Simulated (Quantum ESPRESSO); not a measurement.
The system is SiC (Moissanite 3C).

```xyz
2
Lattice="0.0000 2.1790 2.1790 2.1790 0.0000 2.1790 2.1790 2.1790 0.0000" Properties=species:S:1:pos:R:3 pbc="T T T"
Si    0.0000    0.0000    0.0000
C     3.2685    3.2685    3.2685
```

```yaml
Program: Quantum ESPRESSO 7.5
Task: phonons
Functional: LDA
Potentials_or_basis: GBRV 1.5 LDA
Cutoff: 612 eV
Density_cutoff: 4898 eV
k_mesh: 6 × 6 × 6, shifted
Occupations: fermi-dirac, width 0.05 eV
Spin: no spin polarisation
Form_of_the_LDA_correlation: PZ81
Mixing_beta: 0.5
Most_SCF_iterations: 120
SCF_threshold: 4e-10 Ry
```

The cell and the atoms were relaxed first, to 10.14 Å³/atom (a = 3.061 Å, b = 3.061 Å, c = 3.061 Å, α = 60.00°, β = 60.00°, γ = 60.00°), and the response was taken there.

The first run showed a gap, so the response started from a second, tighter run with fixed occupations.

**Question.** How polar is the lattice: what are the Born charges, the two dielectric constants and the LO-TO splitting?

**Answer.** Born charges ±2.73 e; dielectric constants 6.92 (electrons alone) and 10.30 (static); transverse and longitudinal modes at 798 and 974 cm⁻¹.

Run time: the LDA phonon run behind this needed 73 s on one thread of Intel Xeon Platinum 8375C (Ice Lake). The host was shared with other jobs.
